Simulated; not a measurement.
The system is ZrPbO3.

```
Pb Zr O
1.0
     4.20893    0.00000    0.00000
     0.00000    4.20893    0.00000
     0.00000    0.00000    4.20893
Pb Zr O
1 1 3
Direct
  0.50000 0.50000 0.50000
  0.00000 0.00000 0.00000
  0.00000 0.50000 0.00000
  0.00000 0.00000 0.50000
  0.50000 0.00000 0.00000
```

The cell is a database's computed one.

- Program: an electronic-structure code
- Task: relaxation of cell and atoms
- Functional: r2SCAN
- Potentials or basis: built-in PAW
- Cutoff: 500 eV (not typed: the program's choice for these potentials)
- k mesh: 6 × 6 × 6
- Occupations: fermi-dirac, width 0.05 eV
- Spin: no spin polarisation

At the start: volume 14.91 Å³/atom.

Q: Where does the relaxation end?

A: It ends after 5 steps and the volume is 14.39 Å³/atom (-3.5 %); space group Pm-3m (No. 221, to 0.05 Å).

The path:
```tsv
step	energy change (eV)	largest force (eV/Å)	volume (Å³)
1	0.0000	0.0000	74.56
2	-0.0350	0.0000	70.64
3	-0.0478	0.0000	72.05
4	-0.0479	0.0000	71.97
5	-0.0468	0.0000	71.97
```

Final structure:
```yaml
crystal:
  lattice:
    - [4.15955, 0.00000, 0.00000]
    - [0.00000, 4.15955, 0.00000]
    - [0.00000, 0.00000, 4.15955]
  atoms:
    - { symbol: Pb, position: [0.50000, 0.50000, 0.50000] }
    - { symbol: Zr, position: [0.00000, 0.00000, 0.00000] }
    - { symbol: O, position: [0.00000, 0.50000, 0.00000] }
    - { symbol: O, position: [0.00000, 0.00000, 0.50000] }
    - { symbol: O, position: [0.50000, 0.00000, 0.00000] }
```

Caveat: the plane-wave basis is chosen anew once the cell has moved, so the energies of steps on either side of that aren't comparable; the PAW data sets come from PBE, with cores solved anew for the run's functional, which leaves a small shift of forces and pressure.

Run time: the r2SCAN cell relaxation behind this (5 atoms in its input) needed 9.4 s of wall time on 2 threads of Intel Xeon 6975P-C (Granite Rapids), with a peak memory of 0.57 GiB. Command: `dft run input.yaml --threads 2 --pin off --max-ram 5632MiB --backend cpu --events-out ev --progress --plain --runs-dir out`. The host was shared, and the program was a development build.
